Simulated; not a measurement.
## Mn$_{3}$Al: a faulty run and its cure

Someone meant to compute Mn$_{3}$Al with PBEsol, plane waves and PAW and wrote this input.

```yaml
crystal:
  lattice:
    - [0.0, 2.858028, 2.858028]
    - [2.858028, 0.0, 2.858028]
    - [2.858028, 2.858028, 0.0]
  atoms:
    - { symbol: Mn, position: [0.75, 0.75, 0.75], spin: -1.26 }
    - { symbol: Mn, position: [0.25, 0.25, 0.25], spin: -1.26 }
    - { symbol: Mn, position: [0.0, 0.0, 0.0], spin: 2.54 }
    - { symbol: Al, position: [0.5, 0.5, 0.5] }
basis:
  ecutwfc: 420
kpoints:
  mp_grid: { grid: [12, 12, 12] }
hamiltonian:
  xc: pbesol
scf:
  occupations: { method: gaussian, width: 0.1 }
  max_iter: 2
  convergence: { accept_max_iter: true }
  initial_density: { chi_scale: 0, normalization: atom }
output:
  forces: true
  stress: true
  eigenvalues: true
  populations: true
magnetization:
  spin_polarized: true
```

Command:

```bash
dft run input.yaml --threads 1 --pin off --max-ram 2560MiB --backend cpu --events-out ev --progress --plain --runs-dir out
```

From the log (HF is the Harris–Foulkes energy, dr2 the density residual in eV):

```text
Pseudopotential: Al, paw, valence charge 3, recommended cutoff 420 eV (normal)
Crystal: 4 atoms, lattice volume = 46.691 Å³
Basis set: ecut = 420 eV, 941 PW (Γ), exchange–correlation on 60×60×60 points (8 copies of the dense FFT grid, shifted against one another)
Bands: 32, of which v1, the nominal top of the filled ones, is band 24 counted from 1 (23 counted from 0)
Symmetry: 48 space group operations
Space group: Fm-3m (ITA 225), of the structure as read, at distance tolerance 3.6e-5 Å
k-points: 72 of 1728
PAW frozen core: Mn, regenerated for the run's functional, and the local potential with it (the file was generated under x = pbe(κ = 0.804, μ = 0.2195), c = pbe(β = 0.0667))
PAW frozen core: Al, regenerated for the run's functional, and the local potential with it (the file was generated under x = pbe(κ = 0.804, μ = 0.2195), c = pbe(β = 0.0667))
Initial density: superposition of atomic densities
Starting moments: Σ|m| = 5.06 μB on 3 of 4 sites
SCF iter   1: HF=-12132.720201 eV  Δρ=1.07e-1 (↑1.07e-1 ↓1.01e-1) dr2=6.54e0  dr2_m=2.53e0  M=-0.030 μB ∫|m|=2.542 μB
spin=Collinear: Kerker preconditioning applied to the charge; magnetization (m = ρ↑ − ρ↓) channel mixes plain (no charge-response kernel on spin).
SCF iter   2: F=-12129.779315 eV  HF=-12131.405394 eV  Δρ=3.19e-2 (↑3.16e-2 ↓3.19e-2) dr2=1.86e0  dr2_m=2.92e-2  M=-0.002 μB ∫|m|=4.049 μB
stopped at the declared iteration budget: scf.max_iter = 2 spent with dr2 = 1.9e0 eV against the standard gate 1.0e-7 eV (scf.convergence.accept_max_iter; the run is reported unconverged — every observable carries the unconverged density's error)
SCF 1 stopped at its iteration budget after 2 iterations (unconverged): F = -12129.779315 eV  dr2 = 1.86e0
SCF stopped at the declared iteration budget after 2 iterations (unconverged)
Magnetization: -0.0023 μB (23.9989 up, 24.0011 down)
Absolute magnetization: 4.0485 μB (∫|ρ↑−ρ↓|, with the PAW one-centre terms)
Per-site moments (μB) at R_I (Å): [(-0.9478, 1.0209), (-0.9478, 1.0209), (1.8807, 1.0209), (-0.0010, 1.0209)]
Free energy (F): -12129.779315 eV
E sigma→0 (E₀):  -12129.766495 eV
Entropy (-TS):   -0.025639 eV (-6.410 meV/atom)
Fermi energy:    16.523128 eV
--- Forces (eV/Å), atoms counted from 1 ---
  atom   1  Mn     0.00000000    -0.00000000    -0.00000000
  atom   2  Mn     0.00000000    -0.00000000    -0.00000000
  atom   3  Mn     0.00000000    -0.00000000     0.00000000
  atom   4  Al     0.00000000     0.00000000     0.00000000
--- Stress (GPa, compression-positive) ---
       -4.557845       0.000000       0.000000
       -0.000000      -4.557845      -0.000000
        0.000000       0.000000      -4.557845
  P = ⅓ Tr σ = -4.5578 GPa (-45.578 kbar)
```

**Question.** Which fault does the input hold?
A. Spin-orbit coupling without non-collinear spin
B. An atom listed twice
C. An unconverged density accepted at the iteration limit
D. A relaxation cut at too few steps
E. Lattice vectors converted from bohr twice

**Answer.** C. The numbers come from a density that isn't self-consistent. The cure is a higher limit and no acceptance.

The change to the input (which also takes the starting density and starting moments of the reference run):

```diff
 crystal:
   atoms:
-    - { symbol: Mn, position: [0.75, 0.75, 0.75], spin: -1.26 }
-    - { symbol: Mn, position: [0.25, 0.25, 0.25], spin: -1.26 }
-    - { symbol: Mn, position: [0.0, 0.0, 0.0], spin: 2.54 }
+    - { symbol: Mn, position: [0.75, 0.75, 0.75], spin: 1.05 }
+    - { symbol: Mn, position: [0.25, 0.25, 0.25], spin: 1.05 }
+    - { symbol: Mn, position: [0.0, 0.0, 0.0], spin: 0.97 }
 scf:
-  max_iter: 2
-  convergence: { accept_max_iter: true }
-  initial_density: { chi_scale: 0, normalization: atom }
```

Result of the mended run: site moments (μB) Mn -1.14 (×2), Mn +2.31, no gap.

The mended run took 110 s on 1 thread of Intel(R) Xeon(R) Platinum 8259CL CPU @ 2.50GHz (Skylake/Cascade Lake), with other jobs on the host, peak memory 0.87 GiB.